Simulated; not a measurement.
# Two runs on BeCo

Structure from Materials Project entry mp-2773 (possibly hypothetical), not relaxed further. The listed cell was then made from it by scaling, straining or moving an atom.

First run: DFT, LDA, PAW with the program's default frozen-core files, scalar-relativistic.

Command: `dft run input.yaml --threads 1 --pin off --max-ram 3072MiB --backend cpu --events-out ev --progress --plain --runs-dir out` The run took 6.1 s on 1 thread of Arm Neoverse V2, with other jobs on the host.

```yaml
crystal:
  lattice:
    - [2.5457742277, 0.0, 0.0]
    - [0.0, 2.5457742277, 0.0]
    - [0.0, 0.0, 2.5457742277]
  atoms:
    - { symbol: Be, position: [0.0, 0.0, 0.0] }
    - { symbol: Co, position: [0.5, 0.5, 0.5], spin: -2.0 }
magnetization:
  spin_polarized: true
kpoints:
  mp_grid: { grid: [13, 13, 13] }
scf:
  occupations: { method: fermi_dirac, width: 0.03 }
hamiltonian:
  xc: lda
  pseudopotentials: { kind: paw }
output:
  forces: true
  stress: true
  eigenvalues: true
  efg: { contact_densities: true }
  write_density: true
  write_potential: true
  elf: true
  volumetric_format: npy
```

Result: converged; pressure -2.11 GPa; moment -0.36 μB; 11 SCF iterations.

The input is then changed:

```diff
@@ -16,4 +16,5 @@
   xc: lda
   pseudopotentials: { kind: paw }
+  hubbard: { sites: [{ species: Co, l: d, u_eff: 2.0 }], double_counting: fll }
 output:
   forces: true
@@ -21,7 +22,3 @@
   eigenvalues: true
   efg: { contact_densities: true }
-  write_density: true
-  write_potential: true
-  elf: true
-  volumetric_format: npy
```

Problem. Predict the outcome of the changed run.

Solution. It converged; pressure -4.14 GPa; moment -0.21 μB; 50 SCF iterations.
